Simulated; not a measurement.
# ZrCo3B2: further runs on the relaxed cell

One table from this session's results is given with a row withheld; the runs are named, their logs left out.

Program: an electronic-structure code. Level of theory: DFT PBEsol, scalar-relativistic, plane waves, PAW. These are calculated values, not measurements.

2 further runs of the same task are left out: 2 set aside as unsound or not needed. Runs told in other sessions of the task aren't counted.

**Starting point**

The structure is hexagonal, space group P6/mmm (No. 191). Conventional cell: a = 4.795 Å, b = 4.795 Å, c = 3.022 Å, α = 90.00°, β = 90.00°, γ = 120.00°. Zr (site symmetry 6/mmm) is surrounded by 6 B at 2.77 Å and 12 Co at 2.83 Å and 2 Zr at 3.02 Å. Co (site symmetry mmm) is surrounded by 4 B at 2.05 Å. B (site symmetry -6m2) has 6 Co at 2.05 Å and 3 Zr at 2.77 Å in its first shell of neighbours.

Coordinates:

```cif
data_structure
_symmetry_space_group_name_H-M 'P 1'
_symmetry_Int_Tables_number 1
_cell_length_a 4.7949
_cell_length_b 4.7949
_cell_length_c 3.0224
_cell_angle_alpha 90.000
_cell_angle_beta 90.000
_cell_angle_gamma 120.000
_cell_volume 60.18
loop_
_atom_site_label
_atom_site_type_symbol
_atom_site_fract_x
_atom_site_fract_y
_atom_site_fract_z
_atom_site_occupancy
Zr1 Zr 0.00000 0.00000 0.00000 1
Co1 Co 0.50000 0.00000 0.50000 1
Co2 Co 0.50000 0.50000 0.50000 1
Co3 Co 0.00000 0.50000 0.50000 1
B1 B 0.33333 0.66667 0.00000 1
B2 B 0.66667 0.33333 0.00000 1
```

It is the result of an earlier relaxation at this level (volume 10.03 Å³/atom; gap on the mesh: none (metal)).

The first run:

Contents of input.yaml:

```yaml
crystal:
  lattice:
    - [4.7465066462, 0.0, 0.0]
    - [-2.3732533231, 4.1105953348, 0.0]
    - [0.0, 0.0, 2.9918933017]
  atoms:
    - { symbol: Zr, position: [0.0, 0.0, 0.0] }
    - { symbol: Co, position: [0.5, 0.0, 0.5] }
    - { symbol: Co, position: [0.5, 0.5, 0.5] }
    - { symbol: Co, position: [0.0, 0.5, 0.5] }
    - { symbol: B, position: [0.3333333333, 0.6666666667, 0.0] }
    - { symbol: B, position: [0.6666666667, 0.3333333333, 0.0] }
basis:
  ecutwfc: 420
kpoints:
  mp_grid: { grid: [12, 12, 12] }
hamiltonian:
  xc: pbesol
scf:
  occupations: { method: gaussian, width: 0.1 }
output:
  forces: true
  stress: true
  eigenvalues: true
relax:
  adjacent_minimum: "off"
  f_tol: 0.01
  max_steps: 30
  cell: { stress_tol: 0.1, fix: [volume] }
```

The run is started by

```console
$ dft run input.yaml --threads 1 --pin off --max-ram 2560MiB --backend cpu --events-out ev --progress --plain --runs-dir out
```

Among the steps run: Volume × 0.97; The cell scaled to 1.03 of its volume; Point at V/V0 = 0.94; The cell scaled to 1.06 of its volume; Volume × 0.91; The cell scaled to 1.10 of its volume; Point at V/V0 = 0.88.

One table of the session follows, with a row left open; its other results are not shown here.

It belongs to the step «Fit of the equation of state». 

```
volume (Å³/atom)  energy above the lowest point (meV/atom)  pressure (GPa)
           8.826                                     150.2           44.56
           9.127                                      79.8           30.70
           9.428                                      33.6           18.84
           9.729                                       7.9            8.70
          10.030                                       0.0            0.02
          10.331                                       7.2           -7.41
          10.632                                         ?               ?
          11.033                                      70.9          -20.80
```

Q: Estimate the row for volume (Å³/atom) = 10.632 from the others.

Worked estimate for «energy above the lowest point (meV/atom)». A straight line through the neighbours (10.331, 7.2) and (11.033, 70.9) gives 7.2 + (70.9 − 7.2) × (10.632 − 10.331) / (11.033 − 10.331) = 34.5; a parabola fitted to 3 rows on both sides gives 26.5.

**Answer.** energy above the lowest point (meV/atom): 27.2; pressure (GPa): -13.76. In «energy above the lowest point (meV/atom)» the line misses by +7.3 and the parabola by -0.7.

To keep in mind: The final runs have no spin polarisation, so a magnetic state may lie lower.

Wall-clock times with 6 atoms in the input, where recorded: PBEsol fixed-volume relaxation (7 runs), 53 to 86 s each; PBEsol cell relaxation, 2.1 min. They ran on one thread of Arm Neoverse V1. This isn't a like-for-like benchmark. The hosts were shared with other jobs. The program was a development build.
